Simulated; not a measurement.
AlBiO3, settings compared

Run with:

```bash
dft run input.yaml --threads 1 --pin off --max-ram 2560MiB --backend cpu --events-out ev --progress --plain --runs-dir out
```

input.yaml:

```yaml
crystal:
  lattice:
    - [2.6746, 4.632539, 0.0]
    - [-2.6746, 4.632539, 0.0]
    - [0.0, -3.088359, 4.442641]
  atoms:
    - { symbol: Bi, position: [0.0, 0.0, 0.0] }
    - { symbol: Bi, position: [0.5, 0.5, 0.5] }
    - { symbol: O, position: [0.4907, 0.4354, 0.8743] }
    - { symbol: O, position: [0.9482, 0.4907, 0.8743] }
    - { symbol: O, position: [0.4354, 0.9482, 0.8743] }
    - { symbol: O, position: [0.4482, 0.9354, 0.3743] }
    - { symbol: O, position: [0.9354, 0.9907, 0.3743] }
    - { symbol: O, position: [0.9907, 0.4482, 0.3743] }
    - { symbol: Al, position: [0.2222, 0.2222, 0.6666] }
    - { symbol: Al, position: [0.7222, 0.7222, 0.1666] }
  symmetry: { tolerance: 0.0003 }
kpoints:
  mp_grid: { grid: [4, 4, 4], shift: [0, 0, 0] }
magnetization:
  spin_polarized: false
scf:
  occupations: { method: fermi_dirac }
hamiltonian:
  pseudopotentials: { kind: paw }
  xc: pbe
basis:
  ecutwfc: 420
output:
  forces: true
  stress: true
  eigenvalues: true
  write_density: true
  write_potential: true
  elf: true
  volumetric_format: npy
```

Origin of the cell: a database entry, scaled a little.

The smearing width isn't typed, so it takes its default of 0.1 eV.

Output of this run (shortened):

```
Warning: crystal.lattice misses the space group found at crystal.symmetry.tolerance 3.0e-4 in a digit that the deck types, which is why this is a warning: making the lattice exact moves one o […]
Pseudopotentials: kind: paw
Pseudopotential: Bi, paw, valence charge 15, recommended cutoff 420 eV (normal), Bi.paw
Pseudopotential: O, paw, valence charge 6, recommended cutoff 420 eV (normal), O.paw
Pseudopotential: Al, paw, valence charge 3, recommended cutoff 420 eV (normal), Al.paw
Functional definition: PBE
  exchange = pbe_x(kappa = kappa, mu = beta*pi^2/3)
  correlation = pbe_c(beta = beta)
Crystal: 10 atoms, lattice volume = 110.090 Å³
Basis set: ecut = 420 eV, 2127 PW (Γ), exchange–correlation on 72×72×80 points (8 copies of the dense FFT grid, shifted against one another)
Bands: 46, of which v1, the nominal top of the filled ones, is band 36 counted from 1 (35 counted from 0)
Symmetry: 6 space group operations
[… 8 lines left out …]
Initial density: superposition of atomic densities (neutral atoms: chi_scale 0, normalization atom), corrected by the library's trained network
Functional: x = pbe(κ = 0.804, μ = 0.219515), c = pbe(β = 0.066725)
SCF iter   1: F=—  HF=-29278.166095 eV  Δρ=1.34e-3  dr2=4.12e-4  defer=2
SCF iter   2: F=—  HF=-29278.166184 eV  Δρ=7.27e-4  dr2=1.63e-4  defer=2
SCF iter   3: F=—  HF=-29278.166580 eV  Δρ=2.71e-4  dr2=2.63e-5  defer=2
SCF iter   4: F=—  HF=-29278.166614 eV  Δρ=3.08e-5  dr2=8.37e-7  defer=2
SCF iter   5: F=-29278.166614 eV  HF=-29278.166614 eV  Δρ=7.96e-6  dr2=5.26e-8  defer=2
SCF iter   6: F=-29278.166614 eV  HF=-29278.166614 eV  Δρ=2.05e-6  dr2=3.61e-9
SCF 1 converged in 6 iterations: F = -29278.166614 eV  dr2 = 3.61e-9
SCF converged after 6 iterations
Free energy (F): -29278.166614 eV
Harris-Foulkes:  -29278.166614 eV  (|F-HF|=4.95e-10)
Internal energy: -29278.166614 eV  (E = F + TS)
E sigma→0 (E₀):  -29278.166614 eV
Entropy (-TS):   -0.000000 eV (-0.000 meV/atom)
Fermi energy:    12.425248 eV
--- Per-component energies (eV) ---
  E_band       = 4.533814
  E_kinetic    = 1725.664163
  E_local      = -4293.067342  (includes V_loc(G=0)·N_el)
  E_nonlocal   = 1436.186519
  E_hartree    = 1429.401566
  E_xc         = -836.036309
  E_vxc        = -926.158299  (∫ρ·V_xc dr)
  E_paw        = -23211.287577  (= ΣΔE_a)
  E_vpaw       = -796.906535  (= ΣTr[D̂ρ^β])
  E_aug_tail   = 0.014262  (compensation charges beyond the density's cutoff)
  E_ewald      = -5529.041896
  E_smearing   = -0.000000  (= −TS)
  Σ components = -29278.166614   (vs F -29278.166614, Δ=0.00e0)
--- Forces (eV/Å), atoms counted from 1 ---
  atom   1  Bi    -0.000000    -0.000000    -0.787452
  atom   2  Bi     0.000000    -0.000000    -0.787452
  atom   3  O      0.035841     0.082545     0.340400
[… 2 lines left out …]
  atom   6  O     -0.053566    -0.072312     0.340400
  atom   7  O     -0.035841     0.082545     0.340400
  atom   8  O      0.089407    -0.010233     0.340400
  atom   9  Al    -0.000000    -0.000000    -0.233738
  atom  10  Al     0.000000    -0.000000    -0.233738
  max |Σ_I F_I| component: 2.02e-5 eV/Å
--- Stress (GPa, compression-positive) ---
        9.006635       0.000000      -0.000000
        0.000000       9.006635       0.000000
        0.000000       0.000000      10.942198
  P = ⅓ Tr σ = 9.6518 GPa (96.518 kbar)
```

The same input was run again with these changes:

1. `basis.ecutwfc` 420 → "400 eV"; `scf.mixing.algorithm` default → anderson; `scf.mixing.beta` default → 0.2; `scf.convergence.dr2_threshold` default → 0.0001
2. `kpoints.mp_grid.grid` [4, 4, 4] → [3, 3, 3]; typed moments: none
3. `crystal.symmetry` { tolerance: 0.0003 } → { detect: false }; `scf.occupations.method` fermi_dirac → tetrahedron
4. `magnetization` { spin_polarized: false } → { spin_polarized: true } (starts: small); `scf.eigensolver.kind` default → davidson; typed moments: Bi1 0.2, Bi2 0.2, O3 0.2, O4 0.2, O5 0.2, O6 0.2, O7 0.2, O8 0.2, Al9 0.2, Al10 0.2

| run | end | SCF iterations | P (GPa) | max force component (eV/Å) | gap on mesh (eV) | moment (μB) | ΔE(σ→0) (meV/atom) |
| --- | --- | --- | --- | --- | --- | --- | --- |
| base | converged | 6 | 9.65 | 0.787 | 3.02 | – | 0 |
| 1 | converged | 5 | 9.66 | 0.788 | 3.02 | – | 5.18 |
| 2 | converged | 6 | 9.57 | 0.819 | 3.90 | – | -1.61 |
| 3 | converged | 7 | 9.65 | 0.787 | 3.02 | – | 0.00 |
| 4 | converged | 13 | 9.65 | 0.787 | 3.02 | 0.00 | 0.00 |

Energies are compared only where functional, datasets, charge and starting cell are the same.

Not properties of the system: run 1 (too coarse or loose: `scf.convergence.dr2_threshold` = 0.0001).

Caveats of the base run: no spin-orbit coupling, though heavy elements are present.

Run 1: the SCF threshold is loose for forces; the cutoff lies below the datasets' advice.
Run 3: forces and stress under tetrahedra may miss the slope of the energy.
Run 4: a starting moment was lost.

The base run ran for 7 s on 1 thread of Intel(R) Xeon(R) Platinum 8375C CPU @ 2.90GHz (Ice Lake) (shared host), peak memory 0.41 GiB, from the program's own first density.
